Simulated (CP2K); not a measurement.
Wanted: the native input for a CP2K 2026.2 run.

| Property | Result |
| --- | --- |
| Task | band structure |
| Functional | PBE |
| Potentials or basis | POTENTIAL_UZH Hg GTH-PBE-q12, S GTH-PBE-q6; TZVP-MOLOPT-PBE-GTH basis |
| Density cutoff | 6123 eV |
| k mesh | 8 × 8 × 8 |
| Occupations | fermi-dirac, width 0.05 eV |
| Spin | no spin polarisation |
| SCF solver | diagonalisation with k points |
| Quickstep method | GPW |
| EPS_DEFAULT | 1.0E-10 |
| EPS_SCF | 1.0E-6 |
| MAX_SCF | 100 |
| SCF_GUESS | ATOMIC |
| k points reduced by the point group | yes |
| Mesh centred on Gamma | yes |
| CHOLESKY | OFF |
| EPS_EIGVAL | 1.0E-7 |
| MIXING METHOD | BROYDEN_MIXING |
| MIXING ALPHA | 0.4 |
| NBUFFER | 8 |
| NGRIDS | 4 |
| Basis sets | Hg TZVP-MOLOPT-PBE-GTH-q12, S TZVP-MOLOPT-PBE-GTH-q6 |
| Potentials | Hg GTH-PBE-q12 of POTENTIAL_UZH, S GTH-PBE-q6 of POTENTIAL_UZH |
| ADDED_MOS | [10] |
| Points a segment of the path (NPOINTS) | 8 |
| Bands added on the path | 2 |
| REL_CUTOFF (Ry) | 60 Ry |
| MIXING BETA (1/bohr) | 1.5 1/bohr |
| CUTOFF of the grids | 450 Ry |

The system is HgS.

```xyz
2
Lattice="4.1378 0.0000 0.0000 2.0689 3.5834 0.0000 2.0689 1.1945 3.3785" Properties=species:S:1:pos:R:3 pbc="T T T"
Hg    0.0000    0.0000    0.0000
S     6.2067    3.5834    2.5339
```

Measurements of this composition are mostly on another form, of space group No. 152.

One way to write it, as run:

hgs_bands.inp

```
&GLOBAL
  PROJECT hgs_bands
  RUN_TYPE ENERGY_FORCE
  PRINT_LEVEL LOW
&END GLOBAL
&FORCE_EVAL
  METHOD QS
  STRESS_TENSOR ANALYTICAL
  &DFT
    BASIS_SET_FILE_NAME BASIS_MOLOPT_UZH
    POTENTIAL_FILE_NAME POTENTIAL_UZH
    &MGRID
      CUTOFF 450
      REL_CUTOFF 60
      NGRIDS 4
    &END MGRID
    &QS
      METHOD GPW
      EPS_DEFAULT 1.0E-10
    &END QS
    &KPOINTS
      SCHEME MONKHORST-PACK 8 8 8
      GAMMA_CENTERED T
      SYMMETRY T
      SYMMETRY_BACKEND SPGLIB
    &END KPOINTS
    &SCF
      SCF_GUESS ATOMIC
      EPS_SCF 1.0E-6
      MAX_SCF 100
      ADDED_MOS 10
      CHOLESKY OFF
      EPS_EIGVAL 1.0E-7
      &DIAGONALIZATION ON
        ALGORITHM STANDARD
      &END DIAGONALIZATION
      &MIXING ON
        METHOD BROYDEN_MIXING
        ALPHA 0.4
        BETA 1.5
        NBUFFER 8
      &END MIXING
      &SMEAR ON
        METHOD FERMI_DIRAC
        ELECTRONIC_TEMPERATURE 580.23
      &END SMEAR
    &END SCF
    &XC
      &XC_FUNCTIONAL
        &GGA_X_PBE
        &END GGA_X_PBE
        &GGA_C_PBE
        &END GGA_C_PBE
      &END XC_FUNCTIONAL
    &END XC
    &PRINT
      &KPOINTS ON
      &END KPOINTS
      &MULLIKEN ON
      &END MULLIKEN
      &MO ON
        ENERGIES T
        OCCUPATION_NUMBERS T
        &EACH
          QS_SCF 0
        &END EACH
        ADD_LAST NUMERIC
      &END MO
      &LOWDIN ON
      &END LOWDIN
      &HIRSHFELD ON
        SHAPE_FUNCTION DENSITY
      &END HIRSHFELD
      &BAND_STRUCTURE
        FILE_NAME bands.bs
        ADDED_MOS 2
        &KPOINT_SET
          UNITS B_VECTOR
          NPOINTS 8
          SPECIAL_POINT GAMMA 0.00000000 0.00000000 0.00000000
          SPECIAL_POINT X 0.50000000 0.00000000 0.50000000
          SPECIAL_POINT W 0.50000000 0.25000000 0.75000000
          SPECIAL_POINT K 0.37500000 0.37500000 0.75000000
          SPECIAL_POINT GAMMA 0.00000000 0.00000000 0.00000000
          SPECIAL_POINT L 0.50000000 0.50000000 0.50000000
          SPECIAL_POINT U 0.62500000 0.25000000 0.62500000
          SPECIAL_POINT W 0.50000000 0.25000000 0.75000000
          SPECIAL_POINT L 0.50000000 0.50000000 0.50000000
          SPECIAL_POINT K 0.37500000 0.37500000 0.75000000
        &END KPOINT_SET
        &KPOINT_SET
          UNITS B_VECTOR
          NPOINTS 8
          SPECIAL_POINT U 0.62500000 0.25000000 0.62500000
          SPECIAL_POINT X 0.50000000 0.00000000 0.50000000
        &END KPOINT_SET
      &END BAND_STRUCTURE
    &END PRINT
  &END DFT
  &SUBSYS
    &CELL
      ABC 4.1377767515 4.1377767515 4.1377767515
      ALPHA_BETA_GAMMA 59.9999999997 60.0000000004 60.0000000007
      PERIODIC XYZ
    &END CELL
    &COORD
      SCALED
      Hg  0.0000000000 0.0000000000 0.0000000000
      S   0.7500000000 0.7500000000 0.7500000000
    &END COORD
    &KIND Hg
      BASIS_SET TZVP-MOLOPT-PBE-GTH-q12
      POTENTIAL GTH-PBE-q12
    &END KIND
    &KIND S
      BASIS_SET TZVP-MOLOPT-PBE-GTH-q6
      POTENTIAL GTH-PBE-q6
    &END KIND
    &PRINT
      &ATOMIC_COORDINATES ON
      &END ATOMIC_COORDINATES
      &CELL ON
      &END CELL
    &END PRINT
  &END SUBSYS
  &PRINT
    &FORCES ON
    &END FORCES
    &STRESS_TENSOR ON
    &END STRESS_TENSOR
  &END PRINT
&END FORCE_EVAL
```

Potentials or basis: POTENTIAL_UZH Hg GTH-PBE-q12, S GTH-PBE-q6; TZVP-MOLOPT-PBE-GTH basis.

The run is started by

```bash
$ OMP_NUM_THREADS=1 cp2k.psmp -i hgs_bands.inp -o hgs_bands.out
```

It gave:

```yaml
Pressure: 5.1 GPa
Band_gap_on_the_k_mesh: none (metal or under the smearing width)
Mulliken_charges: Hg +0.63; S -0.63 e
Hirshfeld_charges: Hg +0.23; S -0.23 e
```

Caveat: Mulliken charges move with the basis; spin-orbit coupling is left out, which moves the levels of the heavy elements; the basis of atomic orbitals isn't converged, which shifts pressures, moduli and gaps.

It took 23 s on 1 thread of AMD EPYC 9R45 96-Core Processor (Zen 5) (shared host), peak memory 0.37 GiB.
